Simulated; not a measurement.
# TeH2O4: do the settings matter for the field gradients?

Cell: a Materials Project structure (computed, not necessarily an observed phase).

Space group P2_1/c (No. 14); a = 5.8950, b = 4.8531, c = 5.2249 Å, β = 116.15°.

```csv
site,Wyckoff,site symmetry,x,y,z
Te,2a,-1,0.0000,0.5000,0.5000
H,4e,1,0.6084,0.2597,0.1980
O7,4e,1,0.6634,0.3650,0.3760
O11,4e,1,0.1107,0.1867,0.3585
```

One atom of each set is listed.

Reference run. All values are calculated (DFT, PBE, plane waves and PAW, scalar-relativistic, 420 eV cutoff, Γ-centred 4×4×5 k-points, Fermi–Dirac smearing 0.02 eV), not measured.

Question: The input is changed as follows: `scf.occupations.method`: fermi_dirac → methfessel_paxton; `scf.occupations.width`: 0.02 → 0.005. What happens to V_zz (10²¹ V/m²) and η?

Answer: 

| site | V_zz reference | η reference | V_zz changed | η changed |
| --- | --- | --- | --- | --- |
| Te | -10.38 | 0.27 | -10.38 | 0.27 |
| H | 3.61 | 0.11 | 3.61 | 0.11 |
| O7 | -13.83 | 0.80 | -13.83 | 0.80 |
| O11 | 15.04 | 0.54 | 15.04 | 0.54 |

All printed values agree. The gap of 2.1 eV is far wider than the smearing, so the levels stay full or empty whatever the smearing's form; with a small gap this would fail. SCF iterations: 7 and 7.

On the reference run: At this cell the PBE pressure is 9 GPa, so with PBE the cell would grow if it were relaxed. The entry's cell may itself be off. The largest force is 0.6 eV/Å, so the atoms aren't at the calculated equilibrium and relaxing them would move these values. Without spin–orbit coupling the gradients at and beside Te can be off by some per cent, at some sites by more.

Of two timed runs behind this (inputs of 14 atoms), the shorter took 18 s of wall time and the longer 19 s, on one thread of Arm Neoverse V2. Launch command: `dft run input.yaml --threads 1 --pin off --max-ram 2560MiB --backend cpu --events-out ev --progress --plain --runs-dir out`. The hosts were shared, so the times are rough. The program was a development build.
